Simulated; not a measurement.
# LuP₅

Level of theory: DFT, r²SCAN, scalar-relativistic, no spin polarisation; plane waves to 500 eV with PAW datasets, 6×4×6 k-mesh, Gaussian smearing of 0.05 eV; PAW files: the program's generated set soft_2.

```yaml
crystal:
  lattice:
    - [4.91012, 0.00000, 0.00024]
    - [0.00000, 9.29279, 0.00000]
    - [-1.14483, 0.00000, 5.16718]
  atoms:
    - { symbol: Lu, position: [0.99972, 0.75000, 0.34689] }
    - { symbol: Lu, position: [0.00028, 0.25000, 0.65311] }
    - { symbol: P, position: [0.27228, 0.75000, 0.88929] }
    - { symbol: P, position: [0.72772, 0.25000, 0.11071] }
    - { symbol: P, position: [0.61601, 0.59342, 0.95676] }
    - { symbol: P, position: [0.38399, 0.09342, 0.04324] }
    - { symbol: P, position: [0.38399, 0.40658, 0.04324] }
    - { symbol: P, position: [0.61601, 0.90658, 0.95676] }
    - { symbol: P, position: [0.71628, 0.52812, 0.59562] }
    - { symbol: P, position: [0.28372, 0.02812, 0.40438] }
    - { symbol: P, position: [0.28372, 0.47188, 0.40438] }
    - { symbol: P, position: [0.71628, 0.97188, 0.59562] }
```

The chain of runs began from a structure of the Materials Project database, expanded in volume; all values here are this work's own. Such entries can be computed or ordered models and not known phases.

The cell is relaxed to zero pressure at this level.

Elastic constants come from the stress of slightly strained cells with relaxed atoms, in GPa, Voigt order xx, yy, zz, yz, xz, xy in the Cartesian frame of the vectors above.

```
130  35  30   0 -12   0
 35 185  33   0   3   0
 30  33 157   0 -14   0
  0   0   0  43   0  -5
-12   3 -14   0  50   0
  0   0   0  -5   0  47
```

Q: Is the crystal mechanically stable, and what are its polycrystalline moduli?

A: Stable against homogeneous strain: the smallest eigenvalue of the tensor is 40 GPa. Hill averages: K = 73 GPa, G = 51 GPa, E = 125 GPa, ν = 0.21.

The equation of state, an independent route, gives B0 = 71 GPa; its match is the Reuss value, 71 GPa, which holds for uniform pressure.

Cost: 12 min on 4 threads of AMD EPYC 9R45 96-Core Processor (Zen 5), with other jobs on the host, peak memory 2.3 GiB.

These numbers lack spin–orbit coupling.
